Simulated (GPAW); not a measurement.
MgTe:

```
CELL_PARAMETERS angstrom
4.52000 0.00000 0.00000
-2.26000 3.91443 0.00000
0.00000 0.00000 7.33000
ATOMIC_POSITIONS crystal
Te 0.66667 0.33333 0.88500
Te 0.33333 0.66667 0.38500
Mg 0.66667 0.33333 0.50000
Mg 0.33333 0.66667 0.00000
```

Base run:

- Program: GPAW 26.7.0
- Functional: PBEsol
- Potentials or basis: PAW data sets generated in the run's folder for this functional
- Cutoff: 800 eV
- Basis: pw
- k mesh: 5 × 5 × 3
- Occupations: fermi-dirac, width 0.05 eV
- Spin: no spin polarisation

Its results: band gap on the k mesh 2.44 eV, direct; pressure 1.2 GPa; largest force 0.227 eV/Å.

Problem. The run is repeated on the same cell with these changes: functional from PBEsol to PBE; potentials or basis from PAW data sets generated in the run's folder for this functional to GPAW PAW data sets (gpaw-data 1.2.1). What comes out?

Solution. Band gap on the k mesh 2.57 eV, direct; pressure 2.4 GPa; largest force 0.234 eV/Å.

Caveats: spin-orbit coupling is left out, which moves the levels of the heavy elements.

Wall time of the runs with 4 atoms in the input: PBEsol band structure, 5.9 min; PBE band structure, 6.5 min. They ran on one thread of Arm Neoverse V2. This isn't a like-for-like benchmark. The hosts were shared with other jobs.
